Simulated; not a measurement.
Input and command of a calculation (plane waves; scalar-relativistic PAW potentials unless the input names others):

```yaml
crystal:
  lattice:
    - [2.2881200888, -6.4512708423, 0.0]
    - [2.2881200888, 6.4512708423, 0.0]
    - [0.0, 0.0, 5.2394626348]
  atoms:
    - { symbol: Tl, position: [0.6078532921, 0.3921467079, 0.25] }
    - { symbol: Tl, position: [0.3921467079, 0.6078532921, 0.75] }
    - { symbol: I, position: [0.8655257575, 0.1344742425, 0.25] }
    - { symbol: I, position: [0.1344742425, 0.8655257575, 0.75] }
basis:
  ecutwfc: 420
kpoints:
  mp_grid: { grid: [6, 6, 6] }
hamiltonian:
  xc: pbe
  dispersion: d3bj
scf:
  occupations: { method: gaussian, width: 1.0 }
  max_iter: 80
output:
  forces: true
  eigenvalues: true
  stress: true
```

```bash
dft run input.yaml --threads 1 --pin off --max-ram 2560MiB --backend cpu --events-out ev --progress --plain --runs-dir out
```

Abridged log:
```
band count auto-derived: 41 (N_el = 60.0; filled up to band 30; 36 by the electrons, moments and atoms)
Pseudopotentials: kind: paw
Pseudopotential: Tl, paw, valence charge 13, recommended cutoff 420 eV (normal)
Pseudopotential: I, paw, valence charge 17, recommended cutoff 420 eV (normal)
Functional definition: PBE
Crystal: 4 atoms, lattice volume = 154.682 Å³
Basis set: ecut = 420 eV, 3043 PW (Γ), exchange–correlation on 96×96×72 points (8 copies of the dense FFT grid, shifted against one another)
Bands: 41, of which v1, the nominal top of the filled ones, is band 30 counted from 1 (29 counted from 0)
Symmetry: 8 space group operations
Space group: Cmcm (ITA 63), of the structure as read, at distance tolerance 5.4e-5 Å
k-points: 52 of 216
Initial density: superposition of atomic densities (neutral atoms: chi_scale 0, normalization atom), corrected by the library's trained network
Initial wavefunctions: pseudopotential atomic-orbital guess
Functional: x = pbe(κ = 0.804, μ = 0.21951497), c = pbe(β = 0.06672455)
SCF iter   1: F=—  HF=-37917.907279 eV  |F-HF|=—  |Δ(HF+E_count)|=         —  Δρ=9.24e-4  dr2=3.31e-3  ethr=1.77e-3  ⟨swp⟩=10.2  Hψ=10304  notcnv=0
SCF iter   2: F=—  HF=-37917.904907 eV  |F-HF|=—  |Δ(HF+E_count)|=   2.37e-3  Δρ=5.09e-4  dr2=6.80e-4  ethr=5.51e-6  ⟨swp⟩=2.0  Hψ=4001  notcnv=0
SCF iter   3: F=—  HF=-37917.904945 eV  |F-HF|=—  |Δ(HF+E_count)|=   3.84e-5  Δρ=1.83e-4  dr2=6.36e-5  ethr=1.13e-6  ⟨swp⟩=2.0  Hψ=3121  notcnv=0
SCF iter   4: F=—  HF=-37917.904964 eV  |F-HF|=—  |Δ(HF+E_count)|=   1.87e-5  Δρ=7.95e-5  dr2=1.27e-5  ethr=1.06e-7  ⟨swp⟩=2.0  Hψ=3678  notcnv=0
SCF iter   5: F=—  HF=-37917.904972 eV  |F-HF|=—  |Δ(HF+E_count)|=   8.33e-6  Δρ=1.56e-5  dr2=4.70e-7  ethr=2.12e-8  ⟨swp⟩=2.5  Hψ=3491  notcnv=0
SCF iter   6: F=-37917.904973 eV  HF=-37917.904973 eV  |F-HF|=3.26e-8  |Δ(HF+E_count)|=   1.83e-7  Δρ=4.09e-6  dr2=2.68e-8  ethr=1.67e-10  ⟨swp⟩=11.8  Hψ=10868  notcnv=0
SCF 1 converged in 6 iterations: F = -37917.904973 eV  dr2 = 2.68e-8
SCF converged after 6 iterations
Free energy (F): -37917.904973 eV
Harris-Foulkes:  -37917.904973 eV  (|F-HF|=3.26e-8)
Internal energy: -37917.781317 eV  (E = F + TS)
E sigma→0 (E₀):  -37917.843145 eV
Entropy (-TS):   -0.123656 eV (-30.914 meV/atom)
Fermi energy:    6.897382 eV
  E_disp       = -1.177639  (pairwise vdW)
--- Forces (eV/Å), atoms counted from 1 ---
  atom   1  Tl     0.00000000     0.01005296     0.00000000
  atom   2  Tl     0.00000000    -0.01005296     0.00000000
  atom   3  I      0.00000000    -0.00665062     0.00000000
  atom   4  I      0.00000000     0.00665062     0.00000000
--- Stress (GPa, compression-positive) ---
       -0.036211       0.000000       0.000000
        0.000000       0.022713       0.000000
        0.000000       0.000000      -0.041591
  P = ⅓ Tr σ = -0.0184 GPa (-0.184 kbar)
```

Question: What should be changed?

Answer: The fault is a smearing of electronvolts (scf.occupations: {"method": "gaussian", "width": 0.02} → {"method": "gaussian", "width": 1.0}, the first being the value of the sound run). Setting it back cures it. The run converged all the same, with an energy at zero smearing 11.00 meV/atom above the reference's, pressure -0.02 GPa, largest force 0.010 eV/Å, gap on the mesh 2.23 eV, so convergence alone doesn't show that an input is right. A reference run from the same start on usual settings converged with pressure 0.00 GPa, largest force 0.003 eV/Å, gap on the mesh 2.22 eV.

The run took 22 s on 1 thread of Intel(R) Xeon(R) Platinum 8488C (Sapphire Rapids) (shared host), peak memory 0.61 GiB.